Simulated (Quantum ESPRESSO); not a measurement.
**AlIr under changes of volume**

One of the cells (13.427 Å³/atom); the others are scaled copies at fixed shape and fractional positions:

```
Ir Al
1.0
     2.99455    0.00000    0.00000
     0.00000    2.99455    0.00000
     0.00000    0.00000    2.99455
Ir Al
1 1
Cartesian
  1.4973 1.4973 1.4973
  0.0000 0.0000 0.0000
```

The cell comes from a database or a generator and needn't be the stable form of this composition.

* Program: Quantum ESPRESSO 7.5
* Functional: PBEsol
* Potentials or basis: PseudoDojo 0.4.1 SR PBE standard
* Cutoff: 925 eV
* Density cutoff: 3701 eV
* k mesh: 9 × 9 × 9
* Occupations: fermi-dirac, width 0.05 eV
* Spin: no spin polarisation

```csv
volume (Å³/atom),energy over the lowest point (meV/atom),pressure (GPa)
12.621,?,?
12.890,15.07,10.2
13.158,2.97,4.4
13.427,0.00,-0.7
13.695,5.19,-5.3
13.964,17.66,-9.4
14.232,36.66,-13.1
```

**Question.** What does the run at 12.621 Å³/atom give?

**Answer.** Energy over the lowest point 37.38 meV/atom; pressure 16.6 GPa.

Worked out: A Birch-Murnaghan fit of order 3 (a polynomial in V^(-2/3)) to the other rows has its minimum at 13.39 Å³/atom with B0 = V·E''(V) = 247 GPa and B' = 4.6. It gives 37.44 meV/atom at 12.621 Å³/atom, against the run's 37.38, and -dE/dV = 16.6 GPa, against 16.6.

Energies are extrapolated to zero smearing.

Caveats: the potentials were made for another functional, which shifts forces and pressure.

Cost: 7 timed runs behind this (PBEsol single point; inputs of 2 atoms) needed 10 to 12 s of wall time each (median 12 s), on one thread of Arm Neoverse V1. Launch command: `OMP_NUM_THREADS=1 pw.x -in pw.in > pw.out`. The hosts were shared with other jobs.
